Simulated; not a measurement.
The system is ZrB.

```
Zr B
1.0
     0.00000    2.32500    2.32500
     2.32500    0.00000    2.32500
     2.32500    2.32500    0.00000
Zr B
1 1
Direct
  0.00000 0.00000 0.00000
  0.50000 0.50000 0.50000
```

Base run:

```yaml
Program: an electronic-structure code
Functional: LDA
Potentials_or_basis: all-electron LAPW, scalar-relativistic
Cutoff: 245 eV (chosen from the basis error)
Basis_error_allowed: 0.001 eV/atom
k_mesh: 10 × 10 × 10
Occupations: fermi-dirac, width 0.05 eV
Spin: no spin polarisation
Hubbard_terms: Zr d U = 6 eV
```

Its results: band gap on the k mesh none (metal or under the smearing width); pressure 36.3 GPa.

Question: The run is repeated on the same cell with these changes: hubbard terms from Zr d U = 6 eV to none. What comes out?

Answer: Band gap on the k mesh none (metal or under the smearing width); pressure 25.1 GPa.

Caveats: the pressure on the cell as given is tens of GPa (some runs); U is the effective U less J, on atomic orbitals that reach past the spheres (some runs); U without spin polarisation on a metal has little footing (some runs); the U is typed as a test and isn't derived for this compound (some runs).

Wall time of the runs with 2 atoms in the input: LDA single point, 6.8 s; LDA+U single point, 9.3 s. They ran on one thread of Arm Neoverse V1. The times give a sense of scale, and aren't a controlled comparison. The hosts were shared, and the program was a development build.
